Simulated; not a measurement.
Input and command of a plane-wave DFT calculation:

```yaml
crystal:
  lattice:
    - [3.2300235054, 0.0, 0.0]
    - [-1.6150117527, 5.9172362772, 0.0]
    - [0.0, 0.0, 27.7398240803]
  atoms:
    - { symbol: Zn, position: [0.879747049, 0.7594940979, 0.30641867] }
    - { symbol: Zn, position: [0.148370217, 0.2967404339, 0.3212287785] }
    - { symbol: O, position: [0.7326227777, 0.4652455554, 0.3400907585] }
    - { symbol: O, position: [0.0012459457, 0.0024918913, 0.354900867] }
    - { symbol: Zn, position: [0.4914860568, 0.9829721137, 0.3952793208] }
    - { symbol: Zn, position: [0.7601092248, 0.5202184496, 0.4100894293] }
    - { symbol: O, position: [0.3443617855, 0.6887235711, 0.4289514094] }
    - { symbol: O, position: [0.6129849536, 0.2259699071, 0.4437615178] }
    - { symbol: Zn, position: [0.1025831937, 0.2050275528, 0.4864900669] }
    - { symbol: Zn, position: [0.371863188, 0.7438982722, 0.5012625149] }
    - { symbol: O, position: [0.9540440975, 0.9082984424, 0.5149466636] }
    - { symbol: O, position: [0.2250739684, 0.4502369767, 0.5321065642] }
    - { symbol: Zn, position: [0.7185575137, 0.43624304, 0.5759150644] }
    - { symbol: Zn, position: [0.9844374975, 0.9694622728, 0.5906809061] }
    - { symbol: O, position: [0.5655644172, 0.1317960403, 0.5933649232] }
    - { symbol: O, position: [0.8414424608, 0.6838669214, 0.614888772] }
    - { symbol: Si, position: [0.203503439, 0.4078314808, 0.6365183252], spin: 2.0 }
basis:
  ecutwfc: 420
kpoints:
  mp_grid: { grid: [9, 5, 1] }
hamiltonian:
  xc: pbesol
scf:
  occupations: { method: gaussian, width: 0.05 }
output:
  forces: true
  eigenvalues: true
  populations: true
  write_density: true
  write_potential: true
  elf: true
  volumetric_format: npy
magnetization:
  spin_polarized: true
relax:
  adjacent_minimum: "off"
  f_tol: 0.03
  max_steps: 70
  constraints: [{ sites: [0, 1, 2, 3, 4, 5, 6, 7] }]
efield:
  axis: 3
  dipole_correction: true
  ramp_width: 0.04
```

```bash
dft run input.yaml --threads 4 --pin off --max-ram 10240MiB --backend cpu --events-out ev --progress --plain --runs-dir out
```

Processor: AMD EPYC 9R45 96-Core Processor (Zen 5), 4 threads, on a host shared with other jobs.

Task: Estimate time, memory and problem size.

Result: About 8.8 min on 4 threads of AMD EPYC 9R45 96-Core Processor (Zen 5) (shared host), peak memory 2.5 GiB. It solves 92 bands at 23 k points (the mesh reduced by symmetry) with about 10407 plane waves, in 123 SCF iterations over 10 ionic steps.
